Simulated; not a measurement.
A run of the program is set up as follows.

Contents of input.yaml:

```yaml
crystal:
  lattice:
    - [-2.47805, 2.631704, 1.484833]
    - [2.47805, -2.631704, 1.484833]
    - [2.47805, 2.631704, -1.484833]
  atoms:
    - { symbol: As, position: [0.952416, 0.952416, 0.0] }
    - { symbol: Ga, position: [0.602063, 0.102063, 0.5] }
hamiltonian:
  xc: pbe
  pseudopotentials: { kind: paw }
kpoints:
  mp_grid: { grid: [10, 10, 10] }
scf:
  occupations: { method: gaussian, width: 0.023 }
output:
  forces: true
  stress: true
  eigenvalues: true
```

Potentials or basis: built-in PAW.

Run with:

```sh
$ dft run input.yaml --threads 2 --pin off --max-ram 5632MiB --backend cpu --events-out ev --progress --plain --runs-dir out
```

**Question.** Predict the band gap on the k mesh.

**Answer.** None (metal or under the smearing width).

**Question.** Estimate the pressure.

**Answer.** -0.1 GPa.

Stress tensor (GPa, compression positive):
```
 0.47  0.00  0.00
 0.00 -0.82  0.00
 0.00  0.00  0.10
```

Timing: the PBE single point behind this (2 atoms in its input) took 3 s on 2 threads of Intel Xeon 6975P-C (Granite Rapids), with a peak memory of 0.48 GiB. The host was shared, and the program was a development build.
